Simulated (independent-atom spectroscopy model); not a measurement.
**TiFe₂O₅: photoelectron survey**

Material: TiFe₂O₅, density 4.395 g/cm³ (from a cell in the Crystallography Open Database). Simulated without chemical shifts from Dirac-Slater cross sections, dipole angular factors and TPP-2M paths; analyser transmission is flat. The TPP-2M gap parameter is set to 0, which shortens the paths if the solid is an insulator. Listed are full shells bound by more than 14 eV, with kinetic energy above 150 eV and area above 1 % of the strongest (a doublet is listed only if both partners pass the cuts on binding and kinetic energy, and then whole if its stronger partner passes 1 %); Auger lines and the 2s levels of N, O and F are left out, and shallow levels are bands in real solids.

Conditions: photon energy 1486.7 eV, 54.7° between source and analyser.

Peaks as binding energy (eV) (assignment, relative intensity): 32.6 (Ti 3p, 6.2), 52.7 (Fe 3p, 25.0), 58.7 (Ti 3s, 3.6), 91.3 (Fe 3s, 11.0), 453.8 (Ti 2p3/2, 30.0), 460.2 (Ti 2p1/2, 15.4), 532.0 (O 1s, 80.7), 560.9 (Ti 2s, 17.8), 706.8 (Fe 2p3/2, 100.0), 719.9 (Fe 2p1/2, 51.2), 844.6 (Fe 2s, 38.0).

Q: How do the shares of the listed intensity compare with the atomic fractions?

A: Fe: 59.5 % of the intensity, 25.0 % of the atoms; O: 21.3 % of the intensity, 62.5 % of the atoms; Ti: 19.2 % of the intensity, 12.5 % of the atoms. Subshell cross sections and mean free paths differ from peak to peak.
